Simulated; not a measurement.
# InSb: the cost of one run

Method: DFT PBE, scalar-relativistic, plane waves, PAW.

5 further runs of the same task are left out: 1 that didn't finish, 4 set aside as unsound or not needed.

**1. The structure to begin with**

Symmetry: Pmm2, No. 25, orthorhombic system. Conventional cell: a = 3.091 Å, b = 6.234 Å, c = 3.091 Å, α = 90.00°, β = 90.00°, γ = 90.00°. In (site symmetry mm2) is surrounded by 4 In at 3.09 Å and 2 Sb at 3.12 Å. Sb (site symmetry mm2) is surrounded by 4 Sb at 3.09 Å and 2 In at 3.12 Å.

As a file:

```cif
data_structure
_symmetry_space_group_name_H-M 'Pmm2'
_symmetry_Int_Tables_number 25
_cell_length_a 3.0909
_cell_length_b 6.2337
_cell_length_c 3.0909
_cell_angle_alpha 90.000
_cell_angle_beta 90.000
_cell_angle_gamma 90.000
_cell_volume 59.55
loop_
_atom_site_label
_atom_site_type_symbol
_atom_site_symmetry_multiplicity
_atom_site_Wyckoff_symbol
_atom_site_fract_x
_atom_site_fract_y
_atom_site_fract_z
_atom_site_occupancy
In1 In 1 a 0.00000 0.00000 0.12418 1
Sb1 Sb 1 b 0.00000 0.50000 0.12582 1
```

It goes back to an entry of the Materials Project, which need not be the stable form.

This cell was relaxed beforehand with the same method: volume 29.78 Å³/atom, gap on the mesh none (metal).

**2. What is varied**

The energy is mapped over two normal modes frozen in (zone-centre modes of the cell shown, which folds in the wave vector (1/2, 0, 1/2) of the primitive cell).

First coordinate, amplitude of mode 1 (132i cm⁻¹), largest displacement: 11 values from −0.208 Å. Second coordinate, amplitude of mode 6 (15 cm⁻¹), largest displacement: 11 values from −0.70 Å.

Nothing else is relaxed (the cell and all other modes fixed). Energies count from the relaxed high-symmetry cell. Points are written as (first, second).

The modes come from a phonon run on the reference cell, made beforehand.

Displacement patterns for an amplitude of 1 (Å):

```tsv
atom	x1	y1	z1	x2	y2	z2
In1	0.010	0.000	0.000	1.000	0.000	0.000
In2	-0.010	0.000	0.000	1.000	0.000	0.000
Sb3	1.000	0.000	0.000	-0.943	0.000	0.000
Sb4	-1.000	0.000	0.000	-0.943	0.000	0.000
```

**3. The run at (−0.042 Å, −0.70 Å)**

Input file input.yaml:

```yaml
crystal:
  lattice:
    - [-3.0908962141, 0.0, -3.0908537235]
    - [3.0908962141, 0.0, -3.0908537235]
    - [0.0, -6.2337439265, 0.0]
  atoms:
    - { symbol: In, position: [1.0512085943, 0.8246085423, 0.0] }
    - { symbol: In, position: [0.551080074, 0.3247370626, 0.0] }
    - { symbol: Sb, position: [0.3370411067, 0.5371417567, 0.5] }
    - { symbol: Sb, position: [0.8235822271, 1.0506006363, 0.5] }
basis:
  ecutwfc: 420
kpoints:
  mp_grid: { grid: [10, 10, 8] }
hamiltonian:
  xc: pbe
  pseudopotentials: { kind: paw, paw: { folder: soft_1 } }
scf:
  occupations: { method: gaussian, width: 0.15 }
output:
  forces: true
  stress: true
  eigenvalues: true
```

On the command line:

```console
$ dft run input.yaml --threads 4 --pin off --max-ram 8192MiB --backend cpu --events-out ev --progress --plain --runs-dir out
```

What time and memory should one allow on 4 threads of Intel Xeon 6975P-C (Granite Rapids), shared host?

About 10 s, with a peak of 0.99 GiB.
